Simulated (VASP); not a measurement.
Set up this calculation in VASP 6.6.1, as the native input.

```yaml
Task: relaxation of cell and atoms
Functional: PBE
Potentials_or_basis: VASP PAW PBE potentials, release 64 (Ba_sv, Zr_sv, O)
Cutoff: 520 eV
k_mesh: 6 × 6 × 6
Occupations: gaussian, width 0.1 eV
Spin: no spin polarisation
Further_INCAR_settings: ALGO = Normal; EDIFF = 1e-07; IBRION = 2; POTIM = 0.3; EDIFFG = -0.005; NSW = 60; ISIF = 3
```

The structure of BaZrO3 lies in POSCAR:

```
BaZrO3                                  
1.0
    4.2361453308     -0.0000000000      0.0000000000
    0.0000000000      4.2361453308      0.0000000000
    0.0000000000     -0.0000000000      4.2361453308
  Ba              Zr              O             
     1     1     3
Direct
     0.0000000000000000    0.0000000000000000    0.0000000000000000
     0.5000000000000000    0.5000000000000000    0.5000000000000000
     0.0000000000000000    0.5000000000000000    0.5000000000000000
     0.5000000000000000    0.0000000000000000    0.5000000000000000
     0.5000000000000000    0.5000000000000000    0.0000000000000000
```

These files were run (other wordings do the same):

INCAR

```
SYSTEM = BaZrO3
ALGO = Normal
EDIFF = 1E-7
EDIFFG = -0.005
ENCUT = 520
GGA = PE
IBRION = 2
ISIF = 3
ISMEAR = 0
LASPH = .True.
LCHARG = .False.
LREAL = .False.
LWAVE = .False.
NELM = 120
NSW = 60
POTIM = 0.3
PREC = Accurate
SIGMA = 0.1
```

KPOINTS

```
k-points
0
Gamma
  6 6 6
  0 0 0
```

Potentials or basis: VASP PAW PBE potentials, release 64 (Ba_sv, Zr_sv, O).

The run is started by

```bash
$ cat potpaw_PBE.64/Ba_sv/POTCAR potpaw_PBE.64/Zr_sv/POTCAR potpaw_PBE.64/O/POTCAR > POTCAR
$ mpirun -np 1 vasp_std > vasp.out
```

Results of the run:

The pressure after relaxing is 0.0 GPa. The band gap on the k mesh is 3.12 eV, indirect (least direct gap 3.38 eV).

Caveat: the relaxation stopped at its first step, so nothing moved; spin-orbit coupling is left out, which moves the levels of the heavy elements.

It took 13 s on 1 thread of Intel(R) Xeon(R) 6975P-C (Granite Rapids), with other jobs on the host, peak memory 0.2 GiB.
